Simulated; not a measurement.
## Calculated 87Sr nuclear quadrupole resonance for Sr₂SiS₄

Cell: a Materials Project structure (computed, not necessarily an observed phase), atoms as given.

Space group P2_1/m (No. 11); a = 6.6087, b = 6.6595, c = 8.2623 Å, β = 108.22°.

```
site  Wyckoff  site symmetry       x       y       z
 Sr1       2e              m  0.2837  0.7500  0.9518
 Sr3       2e              m  0.2248  0.7500  0.4293
  Si       2e              m  0.7213  0.7500  0.7968
  S7       2e              m  0.8865  0.7500  0.0616
  S9       2e              m  0.9169  0.7500  0.6357
 S11       4f              1  0.5104  0.5020  0.7372
```

One atom of each set is listed.

Method: Kohn–Sham DFT, PBE, plane waves and PAW, scalar-relativistic, 420 eV cutoff, Γ-centred 5×4×4 k-points, Fermi–Dirac smearing 0.02 eV.

87Sr: I = 9/2, Q = 305.0 mb (year-2017 value). Static lattice, zero field.

Problem. At which frequencies do the 87Sr NQR lines lie?

Solution. For I = 9/2 and η = 0 the lines are |C_Q|/24 times 1, 2, 3 and 4; η shifts the lowest up most. At large η the states mix, and weaker lines appear at sums of the main ones; lines under 5 % of the strongest are left out.

| site | atoms | V_zz (10²¹ V/m²) | C_Q (MHz) | η | line frequencies (MHz) |
| --- | --- | --- | --- | --- | --- |
| Sr1 | 2 | -4.11 | -30.3 | 0.60 | 2.43, 3.21, 3.51, 4.90 |
| Sr3 | 2 | -2.22 | -16.4 | 0.74 | 1.41, 1.83, 2.01, 2.61, 3.24 |

Without spin–orbit coupling (the program notes it for Sr) the gradients can shift by some per cent, and by up to a factor of two, as the program warns.

The run took 68 s of wall time (68 s of CPU time) and 0.83 GiB at its peak, on 1 thread of Arm Neoverse V2 (aarch64; 32 cores open to the job, memory cap 2.5 GiB, no GPU), a shared host with a load of 0.7 a core.
